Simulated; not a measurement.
# Relaxation of CuPd

Theory: DFT PBEsol, scalar-relativistic, plane waves, PAW. Settings: 420 eV cutoff, 18×18×18 k-mesh, Gaussian smearing of 0.10 eV, no spin polarisation.

What was changed: uniaxial strain along c, with a, b and atoms relaxed: -1.0 %.

Command:

```bash
dft run input.yaml --threads 1 --pin off --max-ram 2560MiB --backend cpu --events-out ev --progress --plain --runs-dir out
```

Input:

```yaml
crystal:
  lattice:
    - [2.9688731109, 0.0, 0.0]
    - [0.0, 2.9688731109, 0.0]
    - [0.0, 0.0, 2.9318547429]
  atoms:
    - { symbol: Cu, position: [0.0, 0.0, 0.0] }
    - { symbol: Pd, position: [0.5, 0.5, 0.5] }
basis:
  ecutwfc: 420
kpoints:
  mp_grid: { grid: [18, 18, 18] }
hamiltonian:
  xc: pbesol
scf:
  occupations: { method: gaussian, width: 0.1 }
output:
  forces: true
  stress: true
  eigenvalues: true
relax:
  adjacent_minimum: "off"
  f_tol: 0.008
  max_steps: 40
  cell: { stress_tol: 0.015, fix: [c, angles] }
```

F is the free energy. Steps run on the plane waves of an earlier cell, but the last one, and at times one on the way, on a freshly chosen basis, so a repeated geometry can differ a little in energy. The held parts of the cell keep their stress, so P needn't end at zero.

Steps:

```json
{"step": "1", "F − F(1) (eV)": "0.0000", "largest force component (eV/Å)": "0.000", "V (Å³/atom)": "12.921", "P (GPa)": "1.00"}
{"step": "2", "F − F(1) (eV)": "-0.0002", "largest force component (eV/Å)": "0.000", "V (Å³/atom)": "12.970", "P (GPa)": "0.30"}
{"step": "3", "F − F(1) (eV)": "-0.0002", "largest force component (eV/Å)": "0.000", "V (Å³/atom)": "12.978", "P (GPa)": "0.18"}
{"step": "4", "F − F(1) (eV)": "-0.0003", "largest force component (eV/Å)": "0.000", "V (Å³/atom)": "12.978", "P (GPa)": "0.18"}
```

Relaxed structure:

```yaml
crystal:
  lattice:
    - [2.97540, 0.00000, 0.00000]
    - [0.00000, 2.97540, 0.00000]
    - [0.00000, 0.00000, 2.93185]
  atoms:
    - { symbol: Cu, position: [0.00000, 0.00000, 0.00000] }
    - { symbol: Pd, position: [0.50000, 0.50000, 0.50000] }
```

It takes space group P4/mmm (No. 123, tetragonal). Conventional cell: a = 2.975 Å, b = 2.975 Å, c = 2.932 Å, α = 90.00°, β = 90.00°, γ = 90.00°. Cu (site symmetry 4/mmm) is surrounded by 8 Pd at 2.56 Å and 6 Cu at 2.93 to 2.98 Å. Pd (site symmetry 4/mmm) is surrounded by 8 Cu at 2.56 Å and 6 Pd at 2.93 to 2.98 Å.

The run converged. It took 65 s on 1 thread of Arm Neoverse V2 (shared host), peak memory 0.54 GiB.